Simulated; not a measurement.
The system is In2Au.

```xyz
3
Lattice="0.0000 3.2510 3.2510 3.2510 0.0000 3.2510 3.2510 3.2510 0.0000" Properties=species:S:1:pos:R:3 pbc="T T T"
Au    0.0000    0.0000    0.0000
In    4.8765    4.8765    4.8765
In    1.6255    1.6255    1.6255
```

Base run:

```yaml
Program: an electronic-structure code
Functional: LDA
Potentials_or_basis: built-in PAW
Cutoff: "420 eV (not typed: the program's choice for these potentials)"
k_mesh: 7 × 7 × 7
Occupations: fermi-dirac, width 0.05 eV
Spin: no spin polarisation
```

Its results: band gap on the k mesh none (metal or under the smearing width); pressure -0.8 GPa.

**Question.** The run is repeated on the same cell with these changes: functional from LDA to RPBE. What comes out?

**Answer.** Band gap on the k mesh none (metal or under the smearing width); pressure 8.3 GPa.

RPBE binds less tightly than LDA, so the same cell stands under more pressure.

Caveats: spin-orbit coupling is left out, which moves the levels of the heavy elements; the PAW data sets come from PBE, with cores solved anew for the run's functional, which leaves a small shift of forces and pressure.

Wall time of the runs with 3 atoms in the input: RPBE band structure, 2.7 s on 2 threads of Intel Xeon 6975P-C (Granite Rapids); LDA band structure, 4.5 s on 2 threads of Arm Neoverse V1. Each time covers all that its run computed. The hosts were shared with other jobs. The program was a development build.
